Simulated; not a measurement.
## Li2S with Sb replacing S: gradients before and after relaxing the atoms

Start: a supercell of Li2S (antifluorite type, Fm-3m) built from a Materials Project structure (computed, not necessarily an observed phase), with all atoms left at the host's positions.

Space group Fm-3m (No. 225); a = 11.3407 Å.

```
site  Wyckoff  site symmetry       x       y       z
 Li1      32f            .3m  0.3750  0.3750  0.3750
 Li4      32f            .3m  0.8750  0.6250  0.6250
  Sb       4a           m-3m  0.0000  0.0000  0.0000
 S18      24d           m.mm  0.2500  0.2500  0.0000
 S24       4b           m-3m  0.5000  0.5000  0.5000
```

One atom of each set is listed; the run and its k-mesh use a cell of 24 atoms with edges of 8.02, 8.02, 8.02 Å.

The numbers come from a DFT calculation (PBE, plane waves and PAW, scalar-relativistic, 420 eV cutoff, Γ-centred 3×3×3 k-points, Fermi–Dirac smearing 0.01 eV, cell charge -1).

The largest force at the start is 0.59 eV/Å. Relaxing the ions at fixed cell moves them by 0.077 Å at most (atom 4, Li) and 0.044 Å rms. End positions:

Li1 (0.3749, 0.3749, 0.3749)
Li4 (0.8711, 0.6289, 0.6289)
Sb (0.0000, 0.0000, 0.0000)
S18 (0.2500, 0.2500, 0.0000)
S24 (0.5000, 0.5000, 0.5000)

| site | moved (Å) | first shell before | first shell after | V_zz before (10²¹ V/m²) | η before |
| --- | --- | --- | --- | --- | --- |
| Li1 | 0.001 | 4 S at 2.46 Å | 4 S at 2.45–2.46 Å | 0.018 | 0.00 |
| Li4 | 0.077 | 1 Sb at 2.46 Å; also 3 S at 2.46 Å | 3 S at 2.43 Å, 1 Sb at 2.53 Å; also 3 Li at 2.79 Å | -0.069 | 0.00 |
| Sb | 0.000 | 8 Li at 2.46 Å | 8 Li at 2.53 Å | 0.00 | – |
| S18 | 0.000 | 8 Li at 2.46 Å | 8 Li at 2.43–2.45 Å | -1.84 | 0.10 |

Q: What are V_zz and η after the relaxation?

A: 

```csv
site,V_zz after,η after,change of V_zz
Li1,0.022,0.00,0.00
Li4,-0.063,0.00,+0.01
Sb,0.00,–,0.00
S18,-2.81,0.20,-0.97
```

The largest change of V_zz is on S18, from -1.84 to -2.81. In per cent, |V_zz| changes by +53 on S (all sites that start above 0.5). On S18 V_xx and V_yy change places (or their axes turn by over 50°), so the two values of η hide a larger change. Other sites without a gradient aren't listed.

The defect repeats with the cell of 24 atoms, so it feels its images: sites between two images don't show the values beside a lone defect, and zeros or small values of η there can come from the images' arrangement. A uniform background compensates the cell's charge. With these PAW files V_zz is typically within 2 to 3 % of all-electron values, but misses above 10 % occur on Li.
Before: Without spin–orbit coupling (the program notes it for Sb) the gradients can shift by some per cent, and by up to a factor of two, as the program warns. The neighbours have not yet relaxed around the defect (largest force 0.59 eV/Å), so a real crystal will differ.
After: The relaxation keeps the site symmetry m-3m of the start, so the impurity can't leave its site; a start off the site could end lower. Without spin–orbit coupling (the program notes it for Sb) the gradients can shift by some per cent, and by up to a factor of two, as the program warns.

Run times: of two timed runs behind this (inputs of 24 atoms), the shorter needed 7.9 s of wall time and the longer 18 s, on one thread of Intel Xeon 6975P-C (Granite Rapids). Launch command: `dft run input.yaml --threads 1 --pin off --max-ram 2560MiB --backend cpu --events-out ev --progress --plain --runs-dir out`. The machines were shared, and the program was a development build.
